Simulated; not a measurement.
# A point defect in InP

These are results of DFT PBE, scalar-relativistic, plane waves, PAW, not measurements. Settings: 420 eV cutoff, 3×3×3 k-mesh, Gaussian smearing of 0.01 eV, collinear spin in charge 0, -2 alone.

Host crystal, relaxed:

```cif
data_structure
_symmetry_space_group_name_H-M 'P 1'
_symmetry_Int_Tables_number 1
_cell_length_a 4.2063
_cell_length_b 4.2063
_cell_length_c 6.9051
_cell_angle_alpha 90.000
_cell_angle_beta 90.000
_cell_angle_gamma 120.000
_cell_volume 105.80
loop_
_atom_site_label
_atom_site_type_symbol
_atom_site_fract_x
_atom_site_fract_y
_atom_site_fract_z
_atom_site_occupancy
In1 In 0.66667 0.33333 0.50017 1
In2 In 0.33333 0.66667 0.00017 1
P1 P 0.66667 0.33333 0.87483 1
P2 P 0.33333 0.66667 0.37483 1
```

Supercell of 48 atoms, rows in host cell vectors: 0 2 -1; 2 0 -1; -2 -2 -1. Atoms relax at the host's cell, keeping the symmetry that the supercell leaves at the site. The cell is small, so energies carry finite-size errors of tenths of an eV. The host's Kohn–Sham gap is 0.50 eV. Atoms are taken from and returned to the elements' standard states. Charged cells are corrected for image charges with the computed static dielectric tensor (mean 14.2) and aligned with the host's potential at far atoms (alignment terms reach 0.18 eV). No band-filling term is added, and the Fermi level counts from the host's valence band top.

The defect is an interstitial at (0.000, 0.000, 0.179) of the host cell.

| charge | E_f at the valence band top (eV) | over the neutral state (eV) | moment (μB) | largest move (Å) | atoms near the site |
| --- | --- | --- | --- | --- | --- |
| 0 | 4.95 | 0.00 | 3.00 | 0.54 | 3 In at 2.42 Å, 3 P at 2.98 Å, 3 P at 3.12 Å |
| -1 | 5.68 | 0.73 | 0.00 | 0.53 | 3 In at 2.23 Å |
| -2 | 5.98 | 1.03 | 1.00 | 0.46 | 3 In at 2.21 Å |

Among the charges computed the stable one is 0 at the valence band top and stays so across the gap. In charge -1 the cell has partly filled bands: a level of the defect may be part filled, the carrier may sit in the host's bands, or levels may cross between the k points, so transitions that involve it are doubtful. Other sites of the defect weren't tried.

(1) Which element is it? Judge by the nearest distance in charge 0 and covalent radii.
A. Rb
B. N
C. K
D. Os
E. Sr

## Answers

(1) B. The nearest neighbour is In at 2.42 Å, and the summed covalent radii with In are 3.45 Å for K, 2.13 Å for N, 2.86 Å for Os, 3.62 Å for Rb, 3.37 Å for Sr, so N fits best. Bonds can miss such sums by a tenth of an ångström or more.

Run times: 7 of the runs behind this took 4 s to 8.8 min of wall time each (median 2.8 min), on 1 to 4 threads of AMD EPYC 9R45 (Zen 5) or Arm Neoverse N1 (where recorded). Of these: PBE single point (48 atoms), 3.5 min on 4 threads; PBE relaxation (3 runs, 49 atoms), 2.8 to 8.8 min each on 4 threads. Launch command of the longest: `dft run input.yaml --threads 4 --pin off --max-ram 10240MiB --backend cpu --events-out ev --progress --plain --runs-dir out`. This isn't a like-for-like benchmark. Some machines were shared with other jobs. The program was a development build.
